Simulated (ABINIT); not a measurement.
Crystal: HfS2.

```
CELL_PARAMETERS angstrom
3.63966 0.00000 0.00000
-1.81983 3.15204 0.00000
0.00000 0.00000 6.05556
ATOMIC_POSITIONS crystal
Hf 0.00000 0.00000 0.00000
S 0.33333 0.66667 0.23605
S 0.66667 0.33333 0.76395
```

The cell is a database's computed one.

Base run:

```yaml
Program: ABINIT 10.8.3 (patched build)
Functional: PBEsol
Potentials_or_basis: PseudoDojo NC SR PBEsol v0.4.1 standard
Cutoff: 680 eV
k_mesh: 6 × 6 × 4
Occupations: fermi-dirac, width 0.05 eV
Spin: no spin polarisation
```

Its results: band gap on the k mesh 1.14 eV, indirect (least direct gap 1.92 eV); largest force 0.050 eV/Å.

The run is repeated on the same cell with these changes: functional from PBEsol to PBE; potentials or basis from PseudoDojo NC SR PBEsol v0.4.1 standard to PseudoDojo NC SR PBE v0.4.1 standard. What comes out?

Band gap on the k mesh 1.24 eV, indirect (least direct gap 2.00 eV); largest force 0.189 eV/Å.

Caveats: spin-orbit coupling is left out, which moves the levels of the heavy elements.

A k mesh can miss the band edges.

Wall-clock times with 3 atoms in the input: PBE single point, 9.4 s on 4 MPI ranks of Arm Neoverse V2; PBEsol single point, 13 s on 4 MPI ranks of Arm Neoverse V1. Launch command: `mpirun --bind-to none -np 4 abinit run.abi > log 2>&1`. This isn't a like-for-like benchmark. The hosts were shared, so the times are rough.
